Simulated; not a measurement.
NbRh (P4/mmm), a sublattice moved along a line

All numbers below come from an electronic-structure code, DFT PBEsol, scalar-relativistic, plane waves, PAW. The runs took a 420 eV cutoff, a Γ-centred 16×16×12 mesh and Gaussian smearing (0.15 eV). No spin polarisation. Energies are free energies at this smearing, counted from the undisturbed cell; pressure is positive in compression.

Zero of the scan (as given, not relaxed at this level; it stands at -0.7 GPa, and it needn't be the usual structure):

```yaml
crystal:
  lattice:
    - [2.84200, 0.00000, 0.00000]
    - [0.00000, 2.84200, 0.00000]
    - [0.00000, 0.00000, 3.80900]
  atoms:
    - { symbol: Nb, position: [0.00000, 0.00000, 0.00000] }
    - { symbol: Rh, position: [0.50000, 0.50000, 0.50000] }
```

Every Rh atom is moved by x along the Cartesian unit vector (1.000, 0.000, 0.000); the cell and all other atoms stay fixed. The cell is metallic on the mesh throughout.

```
  x (Å)  ΔE (meV/cell) force along x on the moved atoms (eV/Å) pressure (GPa)
-0.1000           21.5                                     0.43            -0.2
-0.0500            5.4                                     0.21            -0.6
 0.0000            0.0                                     0.00            -0.7
 0.0125            0.3                                    -0.05            -0.7
 0.0250            1.3                                    -0.11            -0.7
 0.0375            3.0                                    -0.16            -0.7
 0.0625              ?                                    -0.27               ?
 0.0750           12.1                                        ?               ?
 0.0875           16.4                                    -0.38            -0.4
```

By symmetry 0.1000 repeats -0.1000, -0.0750 repeats 0.0750, 0.0500 repeats -0.0500, -0.0250 repeats 0.0250 in energy, with the opposite slope along the path.

Problem. Give the withheld values.

Solution. ΔE (meV/cell) at x (Å) = 0.0625: 8.4; pressure (GPa) at x (Å) = 0.0625: -0.6; force along x on the moved atoms (eV/Å) at x (Å) = 0.0750: -0.32; pressure (GPa) at x (Å) = 0.0750: -0.5.

Time and hardware: 9 of the runs behind this (PBEsol single point; inputs of 2 atoms) took 7.9 to 26 s of wall time each (median 19 s), on one thread of Arm Neoverse V2 or Intel Xeon Platinum 8488C (Sapphire Rapids). Launch command: `dft run input.yaml --threads 1 --pin off --max-ram 2560MiB --backend cpu --events-out ev --progress --plain --runs-dir out`. The hosts were shared, and the program was a development build.
